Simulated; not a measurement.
GeSe2 (I-42d) from a database structure was put through the program (plane waves). Cell and atoms come from a relaxation with r2SCAN.

The cell:
```xyz
6
Lattice="-2.9790 2.9790 4.7701 2.9790 -2.9790 4.7701 2.9790 2.9790 -4.7701" Properties=species:S:1:pos:R:3 pbc="T T T"
Ge    0.0000    2.9790    2.3851
Ge    0.0000    0.0000    0.0000
Se    1.4895    1.5708    3.5776
Se    1.5708   -1.4895    5.9626
Se    1.4083    4.4686    1.1925
Se    1.4895    1.4083   -1.1925
```

The log, with set-up remarks and timings taken out:
```
scf.n_extra_bands = 10 over 92 filled bands (N_el = 92.0): the run solves 102 bands
Crystal: 6 atoms, lattice volume = 169.334 Å³
Basis set: ecut = 420 eV, 3315 PW (Γ)
Bands: 102, of which v1, the nominal top of the filled ones, is band 92 counted from 1 (91 counted from 0)
Symmetry: 8 space group operations + 8 with time reversal
Magnetic group: BNS 122.334 (UNI 994)
k-points: 30 of 216 (time reversal used)
Projection manifold: j_resolved (fully-relativistic pseudo-atomic orbitals)
preconditioner: auto → Resta (q_TF=auto, 2.465 Å⁻¹)  ε∞=4.5  [insulator: Δε(μ)=1.582 eV  ℏωp=16.1 eV]
SCF 1 converged in 9 iterations: F = -30468.652760 eV  dr2 = 1.58e-8
Free energy (F): -30468.652760 eV
Fermi energy:    5.534070 eV
--- Per-component energies (eV) ---
  E_band       = -2041.151424
  E_kinetic    = 694.583068
  E_local      = -16475.266685
  E_nonlocal   = -1541.482178
  E_hartree    = 7777.623782
  E_xc         = -566.299128
  E_vxc        = -519.529937
  E_paw        = -11689.364446
  E_vpaw       = 245.298130
  E_ewald      = -8668.445387
--- Forces (eV/Å), atoms counted from 1 ---
  atom   1  Ge      0.00000      0.00000      0.00000
  atom   2  Ge      0.00000      0.00000      0.00000
  atom   3  Se      0.00000    -0.32232      0.00000
  atom   4  Se    -0.32232      0.00000      0.00000
  atom   5  Se      0.32232      0.00000      0.00000
  atom   6  Se      0.00000      0.32232      0.00000
--- Stress (GPa, compression-positive) ---
        2.321560       0.000000       0.000000
        0.000000       2.321560       0.000000
        0.000000       0.000000       1.770083
  P = ⅓ Tr σ = 2.1377 GPa (21.377 kbar)
--- Band table (eV; the first three rows and the last of 30) ---
  k-point 0: bands = […, 3.7459, 3.7459, 4.9237, 4.9237, 5.2247, 5.2247, 5.5341, 5.5341, 7.2907, 7.2907, 8.0017, 8.0017, 8.1637, 8.1637, …]
  k-point 1: bands = […, 3.9364, 3.9541, 4.5143, 4.6391, 4.9369, 5.0185, 5.2122, 5.2806, 7.7223, 7.7727, 8.0563, 8.0954, 8.6548, 8.6844, …]
  k-point 2: bands = […, 4.3732, 4.3895, 4.5326, 4.6981, 4.8498, 4.9279, 5.0092, 5.0220, 7.6564, 7.7900, 7.8315, 7.9205, 9.1102, 9.1350, …]
  k-point 29: bands = […, 3.5980, 3.5980, 3.5980, 3.5980, 5.0407, 5.0407, 5.0407, 5.0407, 7.1691, 7.1691, 7.1691, 7.1691, 8.4924, 8.4924, …]
```

**Question.** Which of these blocks stood in the input: relax, gw, phonons, dielectric, magnetization (spin_orbit)?

**Answer.** magnetization (spin_orbit). A single point prints forces and stress when the output block asks for them.

**Question.** Which k mesh was typed?

**Answer.** 6×6×6, Γ-centred.

**Question.** How were the bands filled?

**Answer.** Fixed occupations.

**Question.** Which functional?

**Answer.** PBE+SOC. The compression on the r2SCAN cell fits PBE, which tends to larger cells. Each band holds one electron and the count is doubled, so the run is non-collinear with spin-orbit coupling. Close relatives of this functional can't be ruled out from these lines alone.

Run as `dft run input.yaml --threads 4 --pin off --max-ram 5529MiB --backend cpu --events-out ev --progress --plain --runs-dir out`. Wall time 110 s on 4 threads of Arm Neoverse N1, on a shared host, load about 0.9 per core; peak host memory 2 GiB.

(Simulation; no magnetic order is allowed.)
